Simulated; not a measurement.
# In2Au: the effect of functional

Crystal: In2Au.

```
Au In
1.0
     0.00000    3.27253    3.27253
     3.27253    0.00000    3.27253
     3.27253    3.27253    0.00000
Au In
1 2
Direct
  0.00000 0.00000 0.00000
  0.75000 0.75000 0.75000
  0.25000 0.25000 0.25000
```

The cell isn't the ideal one: volume scaled by 1.02.

Alike in all runs:

| Item | Value |
| --- | --- |
| Program | unnamed code |
| Task | single point |
| Potentials or basis | built-in PAW |
| k mesh | 7 × 7 × 7 |
| Occupations | fermi-dirac, width 0.05 eV |
| Spin | no spin polarisation |

| functional | cutoff | pressure (GPa) |
| --- | --- | --- |
| LDA | 420 eV (not typed: the program's choice for these potentials) | -2.0 |
| PBE | 420 eV (not typed: the program's choice for these potentials) | 4.6 |
| PBEsol | 420 eV (not typed: the program's choice for these potentials) | ? |
| r2SCAN | 500 eV (not typed: the program's choice for these potentials) | 1.0 |

**Question.** What does the run with functional PBEsol give?

**Answer.** Pressure 0.2 GPa.

Caveats: the PAW data sets come from PBE, with cores solved anew for the run's functional, which leaves a small shift of forces and pressure (some runs).

Timing: 4 timed runs behind this (inputs of 3 atoms) needed 0.85 to 2.5 s of wall time each, on 1 to 2 threads of Intel Xeon Platinum 8488C (Sapphire Rapids) or Intel Xeon at 2.3 GHz. Among them: PBE single point, 0.85 s on 2 threads; r2SCAN single point, 2.5 s on 2 threads. Each time covers all that its run computed. The hosts were shared, so the times are rough. The program was a development build.
